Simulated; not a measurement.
67Zn fingerprints of the forms of ZnIn₂S₄

The numbers come from a DFT calculation (PBE, plane waves and PAW, scalar-relativistic, 420 eV cutoff). Q(67Zn) = 122.0 mb, I = 5/2. The cells come from the Materials Project (computed, not necessarily observed phases), with the atoms as given. Forces reach 0.2 eV/Å in them. Spin–orbit coupling is left out.

(1) Rank the structures by their largest 67Zn |C_Q|, smallest first.
A.
ZnIn2S4
Space group P2/m (No. 10); a = 6.7189, b = 3.8868, c = 12.7345 Å, β = 99.96°.

| site | Wyckoff | site symmetry | x | y | z |
| --- | --- | --- | --- | --- | --- |
| Zn | 2m | m | 0.2383 | 0.0000 | 0.7001 |
| In3 | 1a | 2/m | 0.0000 | 0.0000 | 0.0000 |
| In4 | 2n | m | 0.7229 | 0.5000 | 0.6858 |
| In5 | 1e | 2/m | 0.5000 | 0.5000 | 0.0000 |
| S7 | 2m | m | 0.1071 | 0.0000 | 0.3757 |
| S8 | 2n | m | 0.6419 | 0.5000 | 0.3681 |
| S9 | 2n | m | 0.7979 | 0.5000 | 0.8892 |
| S10 | 2m | m | 0.7043 | 0.0000 | 0.1101 |
B.
ZnIn2S4
Space group Fd-3m:1 (No. 227); a = 10.7523 Å.

```
site  Wyckoff  site symmetry       x       y       z
  Zn       8a           -43m  0.7500  0.7500  0.2500
  In      16d           .-3m  0.1250  0.3750  0.8750
   S      32e            .3m  0.3706  0.3706  0.8706
```
C.
ZnIn2S4
Space group P6_3mc (No. 186); a = 3.9248, c = 25.3096 Å, γ = 120.00°.

```csv
site,Wyckoff,site symmetry,x,y,z
Zn,2a,3m.,0.0000,0.0000,0.4119
In3,2b,3m.,0.3333,0.6667,0.0974
In5,2b,3m.,0.6667,0.3333,0.2556
S7,2b,3m.,0.6667,0.3333,0.4317
S9,2b,3m.,0.3333,0.6667,0.1944
S10,2a,3m.,0.0000,0.0000,0.3051
S11,2a,3m.,0.0000,0.0000,0.5545
```
D.
ZnIn2S4
Space group P-3m1 (No. 164); a = 3.9291, c = 28.2069 Å, γ = 120.00°.

| site | Wyckoff | site symmetry | x | y | z |
| --- | --- | --- | --- | --- | --- |
| Zn | 2d | 3m. | 0.3333 | 0.6667 | 0.5364 |
| In3 | 2d | 3m. | 0.3333 | 0.6667 | 0.1245 |
| In5 | 2c | 3m. | 0.0000 | 0.0000 | 0.7323 |
| S7 | 2d | 3m. | 0.6667 | 0.3333 | 0.5554 |
| S8 | 2d | 3m. | 0.3333 | 0.6667 | 0.2100 |
| S9 | 2d | 3m. | 0.6667 | 0.3333 | 0.0839 |
| S12 | 2d | 3m. | 0.6667 | 0.3333 | 0.3104 |

Results:

(1) B (0 MHz), A (6.01 MHz), D (12.9 MHz), C (26.3 MHz).

In ZnIn2S4 (P-3m1), ZnIn2S4 (P6_3mc) small gradients can still move by 0.1 × 10²¹ V/m² or more with the k-mesh.

Run times: 4 timed runs behind this (inputs of 14 atoms) took 17 to 63 s of wall time each, on one thread of various AMD EPYC, Arm Neoverse and Intel Xeon processors. Launch command: `dft run input.yaml --threads 1 --pin off --max-ram 2560MiB --backend cpu --events-out ev --progress --plain --runs-dir out`. The hosts were shared, so the times are rough. The program was a development build.
